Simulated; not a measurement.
**YbSe: the effect of fixed moment**

The system is YbSe.

```
Yb Se
1.0
     0.00000    2.93350    2.93350
     2.93350    0.00000    2.93350
     2.93350    2.93350    0.00000
Yb Se
1 1
Cartesian
  0.0000 0.0000 0.0000
  2.9335 2.9335 2.9335
```

Alike in all runs:

```yaml
Program: an electronic-structure code
Task: single point
Functional: PBEsol
Potentials_or_basis: built-in PAW
Cutoff: "420 eV (not typed: the program's choice for these potentials)"
k_mesh: 7 × 7 × 7
Occupations: fermi-dirac, width 0.05 eV
```

Task: One run gave: energy over the lowest run 17.1 meV/atom; pressure -3.8 GPa. Which fixed moment did it use?
A. 1
B. 0.8
C. 1.2
D. 2
E. 0.2

Result: E.

```tsv
fixed moment	spin	starting moments	energy over the lowest run (meV/atom)	pressure (GPa)
0	collinear spin, program default start	-	0.0	-3.5
0.2	collinear spin, ferromagnetic start	[0.2, 0.0] μB	17.1	-3.8
0.5	collinear spin, ferromagnetic start	[0.5, 0.0] μB	99.6	-4.0
0.8	collinear spin, ferromagnetic start	[0.8, 0.0] μB	240.4	-4.6
1	collinear spin, ferromagnetic start	[1.0, 0.0] μB	364.6	-4.9
1.2	collinear spin, ferromagnetic start	[1.2, 0.0] μB	514.6	-5.2
1.5	collinear spin, ferromagnetic start	[1.5, 0.0] μB	777.8	-5.7
2	collinear spin, ferromagnetic start	[2.0, 0.0] μB	1278.6	-5.6
```

Caveats: the total moment is fixed, so each spin has its own Fermi level; the PAW data sets come from PBE, with cores solved anew for the run's functional, which leaves a small shift of forces and pressure; the thresholds are loose for stress.

Run times: 8 timed runs behind this (PBEsol single point; inputs of 2 atoms) needed 1.4 to 2.9 s of wall time each (median 2.2 s), on 2 threads of Arm Neoverse V2. Launch command: `dft run input.yaml --threads 2 --pin off --max-ram 5632MiB --backend cpu --events-out ev --progress --plain --runs-dir out`. The hosts were shared with other jobs. The program was a development build.
